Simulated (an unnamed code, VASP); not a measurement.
## AlP in VASP and in the unnamed code

File INCAR:

```
ALGO = Normal ; EDIFF = 1E-7
ENCUT = 520 ; GGA = PE
ISIF = 2 ; ISMEAR = -1
LASPH = T ; LCHARG = F
LREAL = F ; LWAVE = F
NBANDS = 16 ; NELM = 60
PREC = Accurate ; SIGMA = 0.05
```

The input KPOINTS:

```
k-points
0
Gamma
  8 8 4
```

POSCAR

```
AlP
1.0
    3.8112671612      0.0000000000      0.0000000000
   -1.9056335806      3.3006541822      0.0000000000
    0.0000000000      0.0000000000      6.2557374661
P Al
2 2
Direct
    0.6666666667      0.3333333333      0.8749310000
    0.3333333333      0.6666666667      0.3749310000
    0.6666666667      0.3333333333      0.5000690000
    0.3333333333      0.6666666667      0.0000690000
```

The input input.yaml:

```yaml
crystal:
  lattice:
    - [3.8112671612, 0.0, 0.0]
    - [-1.9056335806, 3.3006541822, 0.0]
    - [0.0, 0.0, 6.2557374661]
  atoms:
    - { symbol: P, position: [0.6666666667, 0.3333333333, 0.874931] }
    - { symbol: P, position: [0.3333333333, 0.6666666667, 0.374931] }
    - { symbol: Al, position: [0.6666666667, 0.3333333333, 0.500069] }
    - { symbol: Al, position: [0.3333333333, 0.6666666667, 6.9e-05] }
hamiltonian:
  xc: pbe
  pseudopotentials: { kind: paw }
kpoints:
  mp_grid: { grid: [8, 8, 4] }
scf:
  occupations: { method: fermi_dirac, width: 0.05 }
output:
  forces: true
  stress: true
  eigenvalues: true
```

Change from the starting cell: volume scaled by 0.96.

Alike in both runs: task single point; functional PBE; k mesh 8 × 8 × 4; occupations fermi-dirac, width 0.05 eV; no spin polarisation.

|  | VASP | unnamed code |
| --- | --- | --- |
| version | VASP 6.6.1 | unnamed code |
| potentials or method | VASP PAW PBE potentials, release 64 (P, Al) | unnamed-code PAW |
| plane-wave cutoff (eV) | 520 | 420 |
| valence electrons in the cell | 16 | 16 |

```tsv
	VASP	unnamed code	unnamed code less VASP
gap on the k mesh at the Fermi level (eV)	1.90	1.90	+0.003
least direct gap on the mesh (eV)	2.54	2.54	+0.003
pressure (GPa)	5.5	5.6	+0.11
rms of the force components (eV/Å)	0.005	0.005	0.0000
```

Atom by atom the forces differ by 0.000 eV/Å (rms over components).

A k mesh can miss the band edges.

Time and hardware:

- unnamed code: 2.6 s of wall time on 2 threads of an Intel Xeon at 2.7 GHz, started by `dft run input.yaml --threads 2 --pin off --max-ram 5120MiB --backend cpu --events-out ev --progress --plain --runs-dir out`.

Each run was timed once on a host shared with other jobs, which can slow it. A run may also have computed things that aren't shown. The unnamed code was a development build. These times show the scale of the cost.
